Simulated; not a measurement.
# What DFT gives for BeAu

```yaml
crystal:
  lattice:
    - [4.71361, 0.00000, 0.00000]
    - [0.00000, 4.71361, 0.00000]
    - [0.00000, 0.00000, 4.71361]
  atoms:
    - { symbol: Au, position: [0.15000, 0.15000, 0.15000] }
    - { symbol: Au, position: [0.35000, 0.85000, 0.65000] }
    - { symbol: Au, position: [0.65000, 0.35000, 0.85000] }
    - { symbol: Au, position: [0.85000, 0.65000, 0.35000] }
    - { symbol: Be, position: [0.84400, 0.84400, 0.84400] }
    - { symbol: Be, position: [0.65600, 0.15600, 0.34400] }
    - { symbol: Be, position: [0.34400, 0.65600, 0.15600] }
    - { symbol: Be, position: [0.15600, 0.34400, 0.65600] }
```

The numbers come from plane-wave PAW DFT: PBE, no spin polarisation, 420 eV, 7×7×7 Γ-centred k points, gaussian occupations (width 0.1079 eV). Nothing was relaxed.

Question: Give the Bader charges.

Answer: Bader charges in e: Be +1.47, Au -1.47. In the mean Be gives up most and Au takes most.

Question: Where is the largest force?

Answer: The largest is on Au3 (and as large on other atoms): 0.09 eV/Å, components (0.05, -0.05, -0.05). It makes 180° with the line to a nearest neighbour, Be7 at 2.50 Å, pointing away from it.

Question: What does the stress say?

Answer: The pressure is 0.0 GPa (compression positive), so with the atoms held at these fractions the cell is close to zero pressure.

Question: Is it stable against the elements?

Answer: -0.14 eV an atom against the elements' usual phases (free molecules for gases, crystals otherwise, with no correction for O₂ or N₂), so it is bound against them; other compounds may still compete. Relaxing would lower it.

Question: Is there a gap?

Answer: It is a metal, with about 1.5 states/eV a cell as the mean within 0.25 eV of the Fermi level.

Origin: a database entry at a rescaled volume.

The run behind this (8 atoms in its input) took 88 s of wall time on one thread (processor not recorded). The program was a development build.
